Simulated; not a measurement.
**NaZnAs: short molecular dynamics**

The task, for NaZnAs: run short molecular dynamics at set temperatures.

Method: DFT PBE, scalar-relativistic, plane waves, PAW.

### 1 The structure to begin with

It takes space group P4/nmm (No. 129, tetragonal). The conventional cell has a = 4.141 Å, b = 4.141 Å, c = 7.036 Å, α = 90.00°, β = 90.00°, γ = 90.00°. Na (site symmetry 4mm) has 5 As at 3.04 to 3.07 Å and 4 Zn at 3.21 Å as nearest neighbours. Around Zn (site symmetry -4m2) lie 4 As at 2.58 Å and 4 Zn at 2.93 Å. As (site symmetry 4mm) is surrounded by 4 Zn at 2.58 Å and 5 Na at 3.04 to 3.07 Å.

Coordinates:

```cif
data_structure
_symmetry_space_group_name_H-M 'P 1'
_symmetry_Int_Tables_number 1
_cell_length_a 4.1414
_cell_length_b 4.1414
_cell_length_c 7.0356
_cell_angle_alpha 90.000
_cell_angle_beta 90.000
_cell_angle_gamma 90.000
_cell_volume 120.67
loop_
_atom_site_label
_atom_site_type_symbol
_atom_site_fract_x
_atom_site_fract_y
_atom_site_fract_z
_atom_site_occupancy
Na1 Na 0.00000 0.50000 0.65050 1
Na2 Na 0.50000 0.00000 0.34950 1
Zn1 Zn 0.50000 0.50000 0.00000 1
Zn2 Zn 0.00000 0.00000 0.00000 1
As1 As 0.50000 0.00000 0.78181 1
As2 As 0.00000 0.50000 0.21819 1
```

The structure comes from the Materials Project (structure only).

### 2 A first look at the start

Input file input.yaml:

```yaml
crystal:
  lattice:
    - [4.14144251, 0.0, 0.0]
    - [0.0, 4.14144251, 0.0]
    - [0.0, 0.0, 7.03559276]
  atoms:
    - { symbol: Na, position: [0.0, 0.5, 0.65049662] }
    - { symbol: Na, position: [0.5, 0.0, 0.34950338] }
    - { symbol: Zn, position: [0.5, 0.5, 0.0] }
    - { symbol: Zn, position: [0.0, 0.0, 0.0] }
    - { symbol: As, position: [0.5, 0.0, 0.78180696] }
    - { symbol: As, position: [0.0, 0.5, 0.21819304] }
basis:
  ecutwfc: 420
kpoints:
  mp_grid: { grid: [4, 4, 4] }
hamiltonian:
  xc: pbe
scf:
  occupations: { method: gaussian, width: 0.1 }
output:
  forces: true
  stress: true
  eigenvalues: true
```

Launch:

```bash
$ dft run input.yaml --threads 4 --pin off --max-ram 5120MiB --backend cpu --events-out ev --progress --plain --runs-dir out
```

Standard output (excerpt; [...] marks lines left out):

```text
Warning: RAYON_NUM_THREADS=4 ignored (pool sized by the plan → 4); use --threads N
[...]
Pseudopotentials: kind: paw
Pseudopotential: Na, paw, valence charge 9, recommended cutoff 420 eV (normal), Na.paw
Pseudopotential: Zn, paw, valence charge 12, recommended cutoff 420 eV (normal), Zn.paw
Pseudopotential: As, paw, valence charge 15, recommended cutoff 420 eV (normal), As.paw
Functional definition: PBE
[...]
Crystal: 6 atoms, lattice volume = 120.671 Å³
Basis set: ecut = 420 eV, 2343 PW (Γ), exchange–correlation on 60×60×96 points (8 copies of the dense FFT grid, shifted against one another)
Bands: 44, of which v1, the nominal top of the filled ones, is band 36 counted from 1 (35 counted from 0)
Symmetry: 16 space group operations
Space group: P4/nmm (ITA 129), of the structure as read, at distance tolerance 4.9e-5 Å
k-points: 18 of 64
[...]
SCF iter   1: F=—  HF=-19325.516642 eV  |F-HF|=—  |Δ(HF+E_count)|=         —  Δρ=1.23e-3  dr2=3.01e-3  ethr=1.77e-3  ⟨swp⟩=6.7  Hψ=3123  notcnv=0  defer=2
[...]
SCF iter   8: F=-19325.515210 eV  HF=-19325.515210 eV  |F-HF|=1.89e-8  |Δ(HF+E_count)|=   9.18e-9  Δρ=3.15e-6  dr2=1.31e-8  ethr=1.39e-10  ⟨swp⟩=6.9  Hψ=3007  notcnv=0
[...]
SCF converged after 8 iterations
Free energy (F): -19325.515210 eV
[...]
E sigma→0 (E₀):  -19325.515205 eV
Entropy (-TS):   -0.000010 eV (-0.002 meV/atom)
Fermi energy:    7.998848 eV
[...]
--- Forces (eV/Å), atoms counted from 1 ---
  atom   1  Na     0.00000000     0.00000000    -0.04606269
  atom   2  Na     0.00000000     0.00000000     0.04606269
  atom   3  Zn     0.00000000     0.00000000     0.00000000
  atom   4  Zn     0.00000000     0.00000000     0.00000000
  atom   5  As    -0.00000000     0.00000000    -0.17826296
  atom   6  As    -0.00000000     0.00000000     0.17826296
[...]
--- Stress (GPa, compression-positive) ---
        2.131420       0.000000       0.000000
        0.000000       2.131420       0.000000
        0.000000       0.000000       1.641125
  P = ⅓ Tr σ = 1.9680 GPa (19.680 kbar)
--- Band table (eV; the first three rows and the last of 18) ---
[...]
```

It took 1.3 s on 4 threads of an x86-64 CPU, shared host; peak memory 0.63 GiB.

The cell is taken as given, not relaxed at this level.

### 3 Reference: the perfect supercell

Input file input.yaml:

```yaml
crystal:
  lattice:
    - [-4.14144251, 4.14144251, 0.0]
    - [0.0, 0.0, -7.03559276]
    - [-4.14144251, -8.28288502, 0.0]
  atoms:
    - { symbol: Na, position: [0.5, 0.34950338, 0.5] }
    - { symbol: Na, position: [0.8333333333, 0.34950338, 0.1666666667] }
    - { symbol: Na, position: [0.1666666667, 0.34950338, 0.8333333333] }
    - { symbol: Na, position: [0.0, 0.65049662, 0.5] }
    - { symbol: Na, position: [0.3333333333, 0.65049662, 0.1666666667] }
    - { symbol: Na, position: [0.6666666667, 0.65049662, 0.8333333333] }
    - { symbol: Zn, position: [0.1666666667, 0.0, 0.3333333333] }
    - { symbol: Zn, position: [0.5, 0.0, 0.0] }
    - { symbol: Zn, position: [0.8333333333, 0.0, 0.6666666667] }
    - { symbol: Zn, position: [0.3333333333, 0.0, 0.6666666667] }
    - { symbol: Zn, position: [0.6666666667, 0.0, 0.3333333333] }
    - { symbol: Zn, position: [0.0, 0.0, 0.0] }
    - { symbol: As, position: [0.0, 0.21819304, 0.5] }
    - { symbol: As, position: [0.3333333333, 0.21819304, 0.1666666667] }
    - { symbol: As, position: [0.6666666667, 0.21819304, 0.8333333333] }
    - { symbol: As, position: [0.5, 0.78180696, 0.5] }
    - { symbol: As, position: [0.8333333333, 0.78180696, 0.1666666667] }
    - { symbol: As, position: [0.1666666667, 0.78180696, 0.8333333333] }
  symmetry: { detect: false }
basis:
  ecutwfc: 420
kpoints:
  mp_grid: { grid: [2, 2, 2], shift: [0.5, 0.5, 0.5] }
hamiltonian:
  xc: pbe
scf:
  occupations: { method: gaussian, width: 0.1 }
output:
  forces: true
  stress: true
  eigenvalues: true
```

Launch:

```bash
$ dft run input.yaml --threads 4 --pin off --max-ram 5120MiB --backend cpu --events-out ev --progress --plain --runs-dir out
```

Standard output (excerpt; [...] marks lines left out):

```text
Warning: RAYON_NUM_THREADS=4 ignored (pool sized by the plan → 4); use --threads N
[...]
[... 5 set-up lines as earlier in the session ...]
[...]
Crystal: 18 atoms, lattice volume = 362.014 Å³
Basis set: ecut = 420 eV, 7091 PW (Γ), exchange–correlation on 80×96×128 points (8 copies of the dense FFT grid, shifted against one another)
Bands: 130, of which v1, the nominal top of the filled ones, is band 108 counted from 1 (107 counted from 0)
Symmetry: 1 space group operations
k-points: 4 of 8 (time reversal used)
[...]
SCF iter   1: F=—  HF=-57976.989692 eV  |F-HF|=—  |Δ(HF+E_count)|=         —  Δρ=1.69e-3  dr2=1.35e-2  ethr=1.77e-3  ⟨swp⟩=6.0  Hψ=1986  notcnv=0  defer=8
[...]
SCF iter   8: F=-57976.985477 eV  HF=-57976.985477 eV  |F-HF|=7.13e-10  |Δ(HF+E_count)|=   2.90e-7  Δρ=3.03e-6  dr2=4.57e-8  ethr=4.63e-11  ⟨swp⟩=7.0  Hψ=2606  notcnv=0
[...]
SCF converged after 8 iterations
Free energy (F): -57976.985477 eV
[...]
E sigma→0 (E₀):  -57976.985477 eV
Fermi energy:    8.226703 eV
[...]
--- Forces (eV/Å), atoms counted from 1 ---
  atom   1  Na    -0.00000024    -0.00000018    -0.04919910
  atom   2  Na     0.00000183     0.00000254    -0.04919743
  atom   3  Na    -0.00000164    -0.00000212    -0.04919659
  atom   4  Na     0.00000002     0.00000015     0.04919875
  atom   5  Na     0.00000119     0.00000163     0.04919756
  atom   6  Na    -0.00000112    -0.00000212     0.04919747
  atom   7  Zn    -0.00000063    -0.00000098     0.00766224
  atom   8  Zn     0.00000026    -0.00000025     0.00766258
[...]
--- Stress (GPa, compression-positive) ---
        1.712406      -0.199998      -0.000000
       -0.199998       1.981866      -0.000000
       -0.000000      -0.000000       1.973689
  P = ⅓ Tr σ = 1.8893 GPa (18.893 kbar)
--- Band table (eV) ---
[...]
```

Wall time 4.1 s (4 threads of an x86-64 CPU, shared host); peak memory 1.2 GiB.

### 4 Molecular dynamics, 1800 K

29 steps of 1.5 fs with a Langevin thermostat, velocities drawn for 1800 K, at 1.06 times the reference volume.

input.yaml, as its differences from that of step 3:

```diff
@@ -2,5 +2,5 @@
   lattice:
-    - [-4.14144251, 4.14144251, 0.0]
-    - [0.0, 0.0, -7.03559276]
-    - [-4.14144251, -8.28288502, 0.0]
+    - [-4.2226678865, 4.2226678865, 0.0]
+    - [0.0, 0.0, -7.1735805914]
+    - [-4.2226678865, -8.445335773, 0.0]
   atoms:
@@ -24,3 +24,2 @@
     - { symbol: As, position: [0.1666666667, 0.78180696, 0.8333333333] }
-  symmetry: { detect: false }
 basis:
@@ -32,3 +31,5 @@
 scf:
-  occupations: { method: gaussian, width: 0.1 }
+  occupations: { method: fermi_dirac, width: 0.1551 }
+  lower_state_search: "off"
+  convergence: { dr2_threshold: 1.0e-07 }
 output:
@@ -36,2 +37,9 @@
   stress: true
-  eigenvalues: true
+md:
+  timestep: 1.5
+  n_steps: 29
+  ensemble: nvt_langevin
+  temperature: 1800.0
+  initial_velocities: maxwell_boltzmann
+  seed: 28896
+  friction: 0.05
```

Launch:

```bash
$ dft run input.yaml --threads 4 --pin off --max-ram 5120MiB --backend cpu --events-out ev --progress --plain --runs-dir out
```

Standard output (excerpt; [...] marks lines left out):

```text
Warning: md: disabling space-group detection — thermal motion breaks the input geometry's symmetry, so no spatial operation reduces the k-mesh or symmetrises the density; time reversal is kept, so that k and −k are solved as one point where they differ and the mesh holds both, and exact [...]
Warning: output.stress: scf.convergence.dr2_threshold = 1e-7 eV (the SCF's general default) is looser than the 1.8e-9 eV advised for a printed stress (1e-10 eV for each atom of the cell: 18). What an SCF threshold leaves in a stress goes as its square root, and in the free energy as the [...]
Warning: RAYON_NUM_THREADS=4 ignored (pool sized by the plan → 4); use --threads N
band count auto-derived: 133 (N_el = 216.0; filled up to band 108; 130 by the electrons, moments and atoms)
[...]
[... 5 set-up lines as earlier in the session ...]
[...]
Crystal: 18 atoms, lattice volume = 383.735 Å³
[...]
md step    28: t =    42.00 fs  T =  2055.4 K  F+E_penalty+E_count = -57975.07243309 eV  E_kin = 4.782326 eV  P_inst = 3.8147 GPa  (6 SCF iters)
[...]
md step    29: t =    43.50 fs  T =  1945.4 K  F+E_penalty+E_count = -57974.98164176 eV  E_kin = 4.526339 eV  P_inst = 3.8524 GPa  (8 SCF iters)
SCF converged after 8 iterations
Free energy (F): -57974.981642 eV
[...]
E sigma→0 (E₀):  -57974.953277 eV
Entropy (-TS):   -0.056729 eV (-3.152 meV/atom)
Fermi energy:    7.475658 eV
[...]
--- Forces (eV/Å), atoms counted from 1 ---
  atom   1  Na    -0.64151525     0.32290981    -0.53472397
  atom   2  Na     0.46002159     0.35184586    -0.12016076
  atom   3  Na    -0.26060843     0.19403005     0.23461369
  atom   4  Na    -0.34281070     0.53504953     0.08545514
  atom   5  Na    -0.16769162     0.49496233     0.22926334
  atom   6  Na     0.12426006    -0.96266496     0.41258676
  atom   7  Zn     0.34009484    -0.12625913     1.35924652
  atom   8  Zn    -0.05919119    -1.49355286     0.92040821
[...]
--- Stress (GPa, compression-positive) ---
        1.593029      -0.515524       0.113026
       -0.515523       3.395486       0.208275
        0.113026       0.208275       2.788863
  P = ⅓ Tr σ = 2.5925 GPa (25.925 kbar)
--- MD trajectory: 29 steps, t = 0.0 → 43.5 fs ---
  final state: T = 1945.4 K   F+E_penalty+E_count = -57974.98164176 eV   E_kin = 4.526339 eV
```

It took 1.7 min on 4 threads of an x86-64 CPU, shared host; peak memory 1.4 GiB.

### 5 The trajectory in numbers

Step by step (energy changes from step 0; pressure with its kinetic part):

```
time (fs)  T (K)  potential (meV/atom)  pressure (GPa)
      0.0   1700                   0.0             0.1
      1.5   1659                   0.2             0.1
      3.0   1718                   1.0             0.2
      4.5   1911                   2.3             0.4
      6.0   2084                   4.5             0.7
      7.5   2039                   7.4             0.8
      9.0   1980                  10.9             0.9
     10.5   1860                  14.8             1.0
     12.0   1887                  19.1             1.1
     13.5   1823                  23.9             1.3
     15.0   1735                  29.1             1.4
     16.5   1647                  34.9             1.6
     18.0   1839                  41.1             1.9
     19.5   1712                  47.4             2.0
     21.0   1573                  53.8             2.1
     22.5   1254                  59.8             2.0
     24.0   1082                  64.8             2.0
     25.5   1085                  69.3             2.1
     27.0   1072                  73.3             2.2
     28.5   1162                  77.1             2.4
     30.0   1374                  80.6             2.6
     31.5   1339                  83.7             2.7
     33.0   1438                  86.6             2.8
     34.5   1438                  89.7             2.9
     36.0   1373                  93.0             3.0
     37.5   1373                  96.8             3.1
     39.0   1694                 100.9             3.4
     40.5   1721                 104.8             3.5
     42.0   2055                 109.5             3.8
     43.5   1945                 114.5             3.9
```

Frames as positions (Å) and forces (eV/Å):

```xyz
18
Lattice="-4.223 4.223 0.000 0.000 0.000 -7.174 -4.223 -8.445 0.000" Properties=species:S:1:pos:R:3:forces:R:3 pbc="T T T" time_fs=28.5 T_K=1162
Na   -4.158   -2.088   -2.276   -0.164   -0.022   -0.263
Na   -4.197    1.842   -2.644    0.158    0.314    0.005
Na   -4.066   -6.419   -2.553   -0.312    0.188    0.081
Na   -1.875   -4.545   -4.682   -0.619    0.618    0.271
Na   -2.192   -0.286   -4.616    0.151    0.267    0.015
Na   -6.348   -3.838   -4.698    0.309   -1.005    0.542
Zn   -2.159   -2.012   -0.075   -0.017   -0.048    0.672
Zn   -2.141    2.208   -0.040    0.377   -0.521    0.158
Zn   -6.255   -2.099   -0.019   -0.553    0.057   -0.318
Zn   -4.278   -4.221    0.168    0.125   -0.557   -0.376
Zn   -4.318    0.117    0.067    0.429   -0.273   -0.313
Zn    0.062   -0.030    0.036   -0.123   -0.187   -0.968
As   -2.122   -4.035   -1.465   -0.230   -1.103   -0.367
As   -2.006   -0.023   -1.445   -0.619    0.650   -0.727
As   -6.414   -4.274   -1.564    0.791    0.406   -0.248
As   -4.329   -2.142   -5.604    1.097   -0.095    0.025
As   -4.237    2.189   -5.780    0.016   -0.847    1.391
As   -4.144   -6.660   -5.666   -0.814    2.158    0.420
18
Lattice="-4.223 4.223 0.000 0.000 0.000 -7.174 -4.223 -8.445 0.000" Properties=species:S:1:pos:R:3:forces:R:3 pbc="T T T" time_fs=43.5 T_K=1945
Na   -4.091   -2.249   -2.198   -0.642    0.323   -0.535
Na   -4.297    1.828   -2.612    0.460    0.352   -0.120
Na   -4.131   -6.503   -2.640   -0.261    0.194    0.235
Na   -1.912   -4.555   -4.625   -0.343    0.535    0.085
Na   -2.104   -0.467   -4.653   -0.168    0.495    0.229
Na   -6.320   -3.816   -4.583    0.124   -0.963    0.413
Zn   -2.218   -2.020   -0.130    0.340   -0.126    1.359
Zn   -2.127    2.266   -0.050   -0.059   -1.494    0.920
Zn   -6.354   -2.131    0.101   -0.144    0.290   -0.549
Zn   -4.397   -4.255    0.138    0.530   -0.440   -0.186
Zn   -4.205    0.062    0.019   -0.045    0.179    0.015
Zn   -0.020   -0.006    0.068   -0.061   -1.269   -1.285
As   -2.099   -3.943   -1.500   -0.043   -2.250   -0.126
As   -2.008   -0.066   -1.441   -0.599    1.112   -1.039
As   -6.425   -4.360   -1.458    0.524    1.396   -1.347
As   -4.297   -2.209   -5.607    0.655    0.114   -0.004
As   -4.264    2.188   -5.701    0.344   -1.215    0.547
As   -4.199   -6.715   -5.700   -0.613    2.767    1.387
```

Pair distribution functions g(r) over the second half, up to half the cell's height:

```
r (Å)  As-Zn  As-Na  Zn-Zn
 2.15    0.0    0.0    0.0
 2.25    0.6    0.0    0.0
 2.35    2.9    0.0    0.0
 2.45    6.1    0.0    0.0
 2.55    8.2    0.0    0.0
 2.65    6.0    1.4    0.0
 2.75    5.5    2.3    0.6
```

### 6 Outcome

| quantity | value |
| --- | --- |
| mean temperature, second half (1800 K run) | 1427 K, spread 294 K |
| mean pressure, second half (1800 K run) | 2.8 GPa |
| mean potential energy above the perfect cell (1800 K run) | 84 meV/atom |
| mean square move, first to last frame (1800 K run) | As 0.05, Na 0.12, Zn 0.03 Å² |

What this shows: Over the second half of the 1800 K run the temperature averages 1427 K, with a standard deviation of 294 K. Among the stored frames no atom gets farther than 0.5 Å from its first place (drift of the whole removed), against a shortest distance of 2.63 Å, so within this short run the atoms stay near their sites. Runs this short are not equilibrated, so the means are rough.
